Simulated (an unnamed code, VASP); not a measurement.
# One calculation of MgSi, two programs

File INCAR:

```
SYSTEM = MgSi
PREC = Accurate
ENCUT = 520
EDIFF = 1E-6
ISMEAR = -1
SIGMA = 0.05
LREAL = .False.
LASPH = .True.
NELM = 100
ALGO = Normal
ISIF = 2
LWAVE = .False.
LCHARG = .True.
GGA = PE
LELF = .True.
LVHAR = .True.
```

Contents of KPOINTS:

```
regular mesh
0
Gamma
  9 9 7
  0 0 0
```

File POSCAR:

```
MgSi
1.0
    2.8793100600      0.0000000000      0.0000000000
    0.0000000000      2.8793100600      0.0000000000
    0.0000000000      0.0000000000      4.1034270000
Si Mg
1 1
Direct
    0.5000000000      0.5000000000      0.5000000000
    0.0000000000      0.0000000000      0.0000000000
```

File input.yaml:

```yaml
crystal:
  lattice:
    - [2.87931006, 0.0, 0.0]
    - [0.0, 2.87931006, 0.0]
    - [0.0, 0.0, 4.103427]
  atoms:
    - { symbol: Si, position: [0.5, 0.5, 0.5] }
    - { symbol: Mg, position: [0.0, 0.0, 0.0] }
hamiltonian:
  xc: pbe
  pseudopotentials: { kind: paw }
kpoints:
  mp_grid: { grid: [9, 9, 7] }
scf:
  occupations: { method: fermi_dirac, width: 0.05 }
output:
  forces: true
  stress: true
  eigenvalues: true
  write_density: true
  write_potential: true
  elf: true
  volumetric_format: npy
```

Change from the starting cell: strain = -0.01.

Alike in both runs: task single point; functional PBE; k mesh 9 × 9 × 7; occupations fermi-dirac, width 0.05 eV; no spin polarisation.

|  | VASP | unnamed code |
| --- | --- | --- |
| version | VASP 6.6.1 | unnamed code |
| potentials or method | VASP PAW PBE potentials, release 64 (Si, Mg) | unnamed-code PAW |
| plane-wave cutoff (eV) | 520 | 420 |
| valence electrons in the cell | 6 | 14 |

The unnamed code gave:

* gap on the k mesh at the Fermi level (eV): none
* pressure (GPa): 1.3
* largest component of the traceless stress (GPa): 4.76

**Question.** Which values does VASP return?

**Answer.** gap on the k mesh at the Fermi level (eV): none; pressure (GPa): 1.2; largest component of the traceless stress (GPa): 4.80.

A gap of «none» marks a metal or a gap that the smearing closes. The two sets of potentials don't hold the same shells in valence.

How long it took:

- unnamed code: 0.84 s of wall time on 2 threads of an Arm Neoverse V2, started by `dft run input.yaml --threads 2 --pin off --max-ram 5632MiB --backend cpu --events-out ev --progress --plain --runs-dir out`.

Each run was timed once on a host shared with other jobs, which can slow it. A run may also have computed things that aren't shown. The unnamed code was a development build. These times show the scale of the cost.
